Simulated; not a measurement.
CaGe2 under changes of volume

One of the cells (23.525 Å³/atom); the others are scaled copies at fixed shape and fractional positions:

```
Ge Ca
1.0
     4.00464    0.00000    0.00000
    -2.00232    3.46812    0.00000
     0.00000    0.00000   10.16286
Ge Ca
4 2
Cartesian
  0.0000 0.0000 5.0836
  0.0000 0.0000 0.0022
  2.0023 1.1560 1.0624
  0.0000 2.3121 6.1439
  2.0023 1.1560 8.0516
  0.0000 2.3121 2.9702
```

The cell comes from a database or a generator and needn't be the stable form of this composition.

| Property | Result |
| --- | --- |
| Program | unnamed code |
| Functional | PBE |
| Potentials or basis | built-in PAW |
| Cutoff | 420 eV (not typed: the program's choice for these potentials) |
| k mesh | 8 × 8 × 3 |
| Occupations | fermi-dirac, width 0.05 eV |
| Spin | no spin polarisation |

```tsv
volume (Å³/atom)	energy over the lowest point (meV/atom)	pressure (GPa)	largest force (eV/Å)
22.113	31.34	5.4	0.305
22.584	?	?	?
23.054	8.22	2.6	0.205
23.525	2.46	1.4	0.157
23.995	0.00	0.3	0.108
24.466	0.53	-0.7	0.064
24.936	3.81	-1.6	0.023
```

Problem. What does the run at 22.584 Å³/atom give?

Solution. Energy over the lowest point 17.71 meV/atom; pressure 3.9 GPa; largest force 0.253 eV/Å.

Worked out: A Birch-Murnaghan fit of order 3 (a polynomial in V^(-2/3)) to the other rows has its minimum at 24.14 Å³/atom with B0 = V·E''(V) = 51 GPa and B' = 4.4 at fixed shape and positions, which overstates the stiffness. It gives 17.71 meV/atom at 22.584 Å³/atom, against the run's 17.71, and -dE/dV = 3.9 GPa, against 3.9.

Energies are extrapolated to zero smearing.

Run times: 7 timed runs behind this (PBE single point; inputs of 6 atoms) took 4.6 to 6.3 s of wall time each (median 4.8 s), on 2 threads of Arm Neoverse V2. Launch command: `dft run input.yaml --threads 2 --pin off --max-ram 5120MiB --backend cpu --events-out ev --progress --plain --runs-dir out`. The hosts were shared, so the times are rough. The program was a development build.
